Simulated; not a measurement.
A crystal relaxed with r2SCAN+rVV10 in a plane-wave code has space group Cmcm (No. 63) and a = 3.367 Å, b = 10.852 Å, c = 3.356 Å.

```
atom  site       x       y       z
  Na    4c  0.5000  0.1597  0.7500
   H    4c  0.5000  0.4583  0.7500
  Xx    4c  0.0000  0.1304  0.2500
```

The r2SCAN gap is direct at Γ: 3.79 eV. HSE06 gives a direct gap of 4.91 eV at Γ. Meshes: r2SCAN 8×8×8, HSE06 4×4×4. r2SCAN's ε∞ is 2.2 along x and y, 2.3 along z.

**Question.** Which element is Xx?
A. Se
B. S
C. Te
D. O

**Answer.** D. Xx is O: NaOH (Cmcm) from a database of computed structures. Na is surrounded by 5 O at 2.28–2.40 Å; H is surrounded by 1 O at 0.96 Å; O is surrounded by 1 H at 0.96 Å and 5 Na at 2.28–2.40 Å.

No spin polarisation and no zero-point or thermal motion.

The meshes of the hybrids are coarse, so their gaps aren't converged to the digits shown.

Timing: 8 timed runs behind this (inputs of 6 atoms) took 2.5 to 89 s of wall time each (median 20 s), on 4 threads of AMD EPYC 7R43 (Zen 3). The hosts were shared, so the times are rough. The program was a development build.
